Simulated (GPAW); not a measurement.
Runs of GPAW 26.7.0 on ZrPbO3. Symmetry: Pm-3m, No. 221, cubic system. Conventional cell: a = 4.209 Å, b = 4.209 Å, c = 4.209 Å, α = 90.00°, β = 90.00°, γ = 90.00°. Around Pb (site symmetry m-3m) lie 12 O at 2.98 Å. Zr (site symmetry m-3m) is surrounded by 6 O at 2.10 Å. O (site symmetry 4/mmm) has 2 Zr at 2.10 Å as nearest neighbours. The cell is a database's computed one.

```tsv
task	level	potentials or basis	cell	k mesh	cutoff (eV)	smearing	maxiter	convergence	response ecut	response k mesh	response bands	gap on the mesh (eV)	pressure (GPa)
single point	PBE	GPAW PAW data sets (gpaw-data 1.2.1), pw	as given	5 × 5 × 5	600	fermi-dirac 0.05 eV	120	default	-	-	-	2.77	-7.1
dielectric tensor	PBE	GPAW PAW data sets (gpaw-data 1.2.1), pw	as given	5 × 5 × 5	600	fermi-dirac 0.001 eV	150	-	80 eV	16 × 16 × 16	62	2.77	-
single point	TB-mBJ	GPAW PAW data sets for LDA (gpaw-data 1.2.1), pw	as given	6 × 6 × 6	800	fermi-dirac 0.05 eV	150	-	-	-	-	(a)	-
phonons	LDA	PAW data sets generated in the run's folder for this functional, pw	relaxed	6 × 6 × 6	680	fermi-dirac 0.05 eV	150	density=1e-06 eigenstates=1e-09	-	-	-	2.32	0.0
```

Alike in all rows: no spin polarisation.

Task: Fill in the values left out.

Result: (a) 3.49.

Caveats: spin-orbit coupling is left out, which as a rule narrows the gap of such compounds by several tenths of an eV; the cutoff is short for stress and forces, so pressures can be off by a GPa or more (some runs); an odd mesh through Γ misses points on the zone boundary, where band edges often lie (some runs); the long-wavelength limit can be off by several per cent where d states take part (some runs); a model potential gives levels but no total energy (some runs); the PAW data sets were made with another functional, which shifts forces and pressure a little (some runs); some modes are imaginary (some runs).

A k mesh can miss the band edges, and the runs leave out spin-orbit coupling on Pb, Zr.

Run times: 4 timed runs behind this took 17 s to 17 min of wall time each, on one thread of various Intel Xeon processors. Among them: PBE single point (5 atoms), 17 s; TB-mBJ single point (5 atoms), 8 min; LDA phonon run, 9.5 min. The times give a sense of scale, and aren't a controlled comparison. The hosts were shared with other jobs.
